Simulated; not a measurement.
The system is Ta2O5.

```
Ta O
1.0
     3.67700    0.00000    0.00000
     0.00000    3.89700    0.00000
     0.00000    0.00000    6.21700
Ta O
2 5
Direct
  0.00000 0.00000 0.00000
  0.50000 0.00000 0.50000
  0.00000 0.50000 0.00000
  0.50000 0.00000 0.00000
  0.50000 0.50000 0.50000
  0.00000 0.00000 0.68100
  0.00000 0.00000 0.31900
```

* Program: an electronic-structure code
* Task: relaxation of cell and atoms
* Functional: PBE
* Potentials or basis: built-in PAW
* Cutoff: 420 eV (not typed: the program's choice for these potentials)
* k mesh: 7 × 7 × 5
* Occupations: fermi-dirac, width 0.05 eV
* Spin: no spin polarisation
* Hubbard terms: Ta d U = 6.2 eV

At the start: volume 12.73 Å³/atom.

Task: How do energy, volume and symmetry change on relaxing?

Result: It ends after 9 steps and the volume is 13.57 Å³/atom (+6.6 %); space group Pmmm (No. 47, to 0.05 Å).

The path:
| step | energy change (eV) | largest force (eV/Å) | volume (Å³) |
| --- | --- | --- | --- |
| 1 | 0.0000 | 0.9445 | 89.09 |
| 2 | -0.2945 | 0.6293 | 94.69 |
| 3 | -0.3105 | 0.0845 | 94.55 |
| 4 | -0.3131 | 0.0081 | 94.51 |
| 5 | -0.3130 | 0.0004 | 94.54 |
| 6 | -0.3517 | 0.0010 | 94.54 |
| 7 | -0.3518 | 0.0028 | 94.90 |
| 8 | -0.3515 | 0.0001 | 94.97 |
| 9 | -0.3533 | 0.0001 | 94.97 |

Final structure:
```yaml
crystal:
  lattice:
    - [3.70663, 0.00000, 0.00000]
    - [0.00000, 3.89269, 0.00000]
    - [0.00000, 0.00000, 6.58187]
  atoms:
    - { symbol: Ta, position: [0.00000, 0.00000, 0.00000] }
    - { symbol: Ta, position: [0.50000, 0.00000, 0.50000] }
    - { symbol: O, position: [0.00000, 0.50000, 0.00000] }
    - { symbol: O, position: [0.50000, 0.00000, 0.00000] }
    - { symbol: O, position: [0.50000, 0.50000, 0.50000] }
    - { symbol: O, position: [0.00000, 0.00000, 0.67974] }
    - { symbol: O, position: [0.00000, 0.00000, 0.32026] }
```

Caveat: the plane-wave basis is chosen anew once the cell has moved, so the energies of steps on either side of that aren't comparable; the pressure holds a Pulay correction of +0.6 GPa for the finite cutoff.

The PBE+U cell relaxation behind this (7 atoms in its input) took 26 s of wall time on 4 threads of Arm Neoverse V2, with a peak memory of 0.57 GiB. Command: `dft run input.yaml --threads 4 --pin off --max-ram 11264MiB --backend cpu --events-out ev --progress --plain --runs-dir out`. The host was shared with other jobs. The program was a development build.
